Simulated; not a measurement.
TiRu:

```
CELL_PARAMETERS angstrom
3.06700 0.00000 0.00000
0.00000 3.06700 0.00000
0.00000 0.00000 3.06700
ATOMIC_POSITIONS crystal
Ru 0.00000 0.00000 0.00000
Ti 0.50000 0.50000 0.50000
```

Base run:

- Program: an electronic-structure code
- Functional: PBE0
- Potentials or basis: built-in PAW
- Cutoff: 420 eV (not typed: the program's choice for these potentials)
- k mesh: 5 × 5 × 5
- Occupations: fermi-dirac, width 0.05 eV
- Spin: no spin polarisation

Its results: band gap on the k mesh 0.74 eV, indirect (least direct gap 1.61 eV); pressure -1.4 GPa.

Problem. The run is repeated on the same cell with these changes: functional from PBE0 to r2SCAN0; cutoff from 420 eV (not typed: the program's choice for these potentials) to 500 eV (not typed: the program's choice for these potentials). What comes out?

Solution. Band gap on the k mesh 0.91 eV, indirect (least direct gap 1.79 eV); pressure -3.1 GPa.

Caveats: odd divisions of the mesh miss points on the zone boundary, where band edges often lie, so the gap on the mesh can be too wide; the PAW data sets come from PBE, with cores solved anew for the run's functional, which leaves a small shift of forces and pressure; the thresholds are loose for stress.

A k mesh can miss the band edges.

Wall times with 2 atoms in the input: r2SCAN0 single point, 12 s on one NVIDIA H100 GPU, with 2 threads of AMD EPYC 7R13 (Zen 3); PBE0 single point, 48 s on 2 threads of AMD EPYC (Zen 3). Each time covers all that its run computed. The hosts were shared, and the program was a development build.
